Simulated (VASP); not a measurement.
**From VASP inputs to the unnamed code: AgI (strained database structure)**

INCAR

```
LREAL = .FALSE.
GGA = PE
ENCUT = 520
LWAVE = .FALSE.
NELM = 120
PREC = Accurate
IBRION = -1
LCHARG = .FALSE.
ISIF = 2
NBANDS = 26
SIGMA = 0.02
ISMEAR = -1
EDIFF = 1E-7
NSW = 0
LASPH = .TRUE.
```

KPOINTS

```
KPOINTS created by Atomic Simulation Environment
0
Gamma
6 6 4
0 0 0
```

KPOINTS_OPT

```
special points
6
Reciprocal
0.0000000000 0.0000000000 0.0000000000 1
0.0000000000 0.5000000000 0.0000000000 1
0.5000000000 0.5000000000 0.0000000000 1
0.0000000000 0.0000000000 0.5000000000 1
0.0000000000 0.5000000000 0.5000000000 1
0.5000000000 0.5000000000 0.5000000000 1
```

POSCAR

```
Ag I
 1.0000000000000000
     4.2757750494000000    0.0000000000000000    0.0000000000000000
     0.0000000000000000    4.2757750494000000    0.0000000000000000
     0.0000000000000000    0.0000000000000000    6.6900185886000001
 Ag  I
   2   2
Cartesian
 -0.0000000000000000  0.0000000000000000 -0.0000000000000000
  2.1378875246999995  2.1378875246999995 -0.0000000000000000
  0.0000000000000000  2.1378875246999995  4.7466606236617057
  2.1378875246999995 -0.0000000000000000  1.9433579649382944
```

VASP ran with the recommended PBE PAW datasets (36 valence electrons in the cell).

Q: Translate these files to an unnamed-code input.

A: 

```yaml
crystal:
  lattice:
    - [4.2757750494, 0.0, 0.0]
    - [0.0, 4.2757750494, 0.0]
    - [0.0, 0.0, 6.6900185886]
  atoms:
    - { symbol: Ag, position: [0.0, 0.0, 0.0] }
    - { symbol: Ag, position: [0.5, 0.5, 0.0] }
    - { symbol: I, position: [0.0, 0.5, 0.7095138169] }
    - { symbol: I, position: [0.5, 0.0, 0.2904861831] }
kpoints:
  mp_grid: { grid: [6, 6, 4] }
  band_path:
    path:
      - [0.0, 0.0, 0.0]
      - [0.0, 0.5, 0.0]
      - [0.5, 0.5, 0.0]
      - [0.0, 0.0, 0.5]
      - [0.0, 0.5, 0.5]
      - [0.5, 0.5, 0.5]
    npoints: 1
hamiltonian:
  xc: pbe
scf:
  occupations: { method: fermi_dirac, width: 0.02 }
  n_extra_bands: 5
output:
  forces: true
  stress: true
  eigenvalues: true
```

Other inputs would serve too.

```csv
,VASP,unnamed code
gap between bands v and c,1.30 eV,1.31 eV
least direct gap,1.30 eV,1.31 eV
pressure,2.2 GPa,2.3 GPa
largest force,0.05 eV/Å,0.06 eV/Å
```

Each program uses its own PAW datasets. VASP's cell holds 36 valence electrons and the unnamed code's 72. The unnamed code's stress includes a Pulay correction; VASP's doesn't.

The PBE single point behind this (4 atoms in its input) took 67 s (wall time) on one MPI rank of Intel Xeon Platinum 8488C. The command was `mpirun -np 1 vasp_std`. The host was shared, so the time is rough.
